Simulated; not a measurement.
Input and command of a calculation (plane waves; scalar-relativistic PAW potentials unless the input names others):

```yaml
crystal:
  lattice:
    - [5.34220922, 0.0, 0.0]
    - [-2.67110461, 4.6264889, 0.0]
    - [0.0, 0.0, 17.54359894]
  atoms:
    - { symbol: Li, position: [0.0, 0.0, 0.0] }
    - { symbol: Li, position: [0.3333333333, 0.6666666667, 0.25] }
    - { symbol: Li, position: [0.0, 0.0, 0.5] }
    - { symbol: Li, position: [0.6666666667, 0.3333333333, 0.75] }
basis:
  ecutwfc: 420
kpoints:
  mp_grid: { grid: [18, 18, 6] }
hamiltonian:
  xc: pbe
  dispersion: d3bj
scf:
  occupations: { method: gaussian, width: 0.1 }
  max_iter: 60
output:
  forces: true
  eigenvalues: true
  stress: true
```

```bash
dft run input.yaml --threads 1 --pin off --max-ram 2560MiB --backend cpu --events-out ev --progress --plain --runs-dir out
```

Abridged log:
```
Basis set: ecut = 420 eV, 8489 PW (Γ), exchange–correlation on 72×72×240 points (8 copies of the dense FFT grid, shifted against one another)
Bands: 10, of which v1, the nominal top of the filled ones, is band 6 counted from 1 (5 counted from 0)
Symmetry: 24 space group operations
k-points: 148 of 1944
SCF iter   1: F=—  HF=-815.007219 eV  |F-HF|=—  |Δ(HF+E_count)|=         —  Δρ=2.37e-3  dr2=8.85e-2  ethr=1.77e-3  ⟨swp⟩=5.2  Hψ=9933  notcnv=0
SCF iter   2: F=—  HF=-815.032042 eV  |F-HF|=—  |Δ(HF+E_count)|=   2.48e-2  Δρ=1.78e-3  dr2=5.31e-2  ethr=7.38e-4  ⟨swp⟩=1.0  Hψ=2665  notcnv=0
SCF iter   3: F=—  HF=-815.058359 eV  |F-HF|=—  |Δ(HF+E_count)|=   2.63e-2  Δρ=7.06e-4  dr2=8.84e-3  ethr=4.42e-4  ⟨swp⟩=2.0  Hψ=2314  notcnv=0  defer=3
SCF iter   4: F=—  HF=-815.061502 eV  |F-HF|=—  |Δ(HF+E_count)|=   3.14e-3  Δρ=9.28e-5  dr2=9.33e-5  ethr=7.36e-5  ⟨swp⟩=1.8  Hψ=1784  notcnv=0  defer=10
SCF iter   5: F=—  HF=-815.061648 eV  |F-HF|=—  |Δ(HF+E_count)|=   1.46e-4  Δρ=3.37e-5  dr2=1.87e-5  ethr=7.77e-7  ⟨swp⟩=1.9  Hψ=1851  notcnv=0  defer=10
SCF iter   6: F=—  HF=-815.061674 eV  |F-HF|=—  |Δ(HF+E_count)|=   2.67e-5  Δρ=7.67e-6  dr2=7.05e-7  ethr=1.56e-7  ⟨swp⟩=1.8  Hψ=1802  notcnv=0  defer=10
SCF iter   7: F=-815.061675 eV  HF=-815.061675 eV  |F-HF|=6.21e-8  |Δ(HF+E_count)|=   9.00e-7  Δρ=2.02e-6  dr2=5.96e-8  ethr=8.33e-10  ⟨swp⟩=7.7  Hψ=7942  notcnv=0
SCF 1 converged in 7 iterations: F = -815.061675 eV  dr2 = 5.96e-8
SCF converged after 7 iterations
Free energy (F): -815.061675 eV
Harris-Foulkes:  -815.061675 eV  (|F-HF|=6.21e-8)
Internal energy: -815.040381 eV  (E = F + TS)
E sigma→0 (E₀):  -815.051028 eV
Entropy (-TS):   -0.021294 eV (-5.324 meV/atom)
Fermi energy:    -1.768640 eV
  E_disp       = -1.037809  (pairwise vdW)
--- Forces (eV/Å), atoms counted from 1 ---
  atom   1  Li     0.00000000     0.00000000     0.00000000
  atom   2  Li     0.00000000     0.00000000     0.00000000
  atom   3  Li     0.00000000     0.00000000     0.00000000
  atom   4  Li     0.00000000     0.00000000     0.00000000
--- Stress (GPa, compression-positive) ---
       -1.988555       0.000000       0.000000
        0.000000      -1.988555       0.000000
        0.000000       0.000000      -1.985531
  P = ⅓ Tr σ = -1.9875 GPa (-19.875 kbar)
```

**Question.** The run was meant for a cell not far from equilibrium. What should be changed?

**Answer.** The fault is a lattice typed in bohr (lattice vectors times 1.890). Setting it back cures it. The run converged all the same, with an energy at zero smearing 1.1 eV/atom above the reference's, pressure -1.99 GPa, largest force 0.000 eV/Å, no gap on the mesh, so convergence alone doesn't show that an input is right. A reference run of the cell with lattice vectors 2.8270 0.0000 0.0000; -1.4135 2.4482 0.0000; 0.0000 0.0000 9.2837 Å and the atoms in their places converged, and the end of its own relaxation has pressure 2.48 GPa, largest force 0.000 eV/Å, no gap on the mesh (its cell was held, or driven to that pressure on purpose).

It took 27 s on 1 thread of Arm Neoverse V2 (shared host), peak memory 0.86 GiB.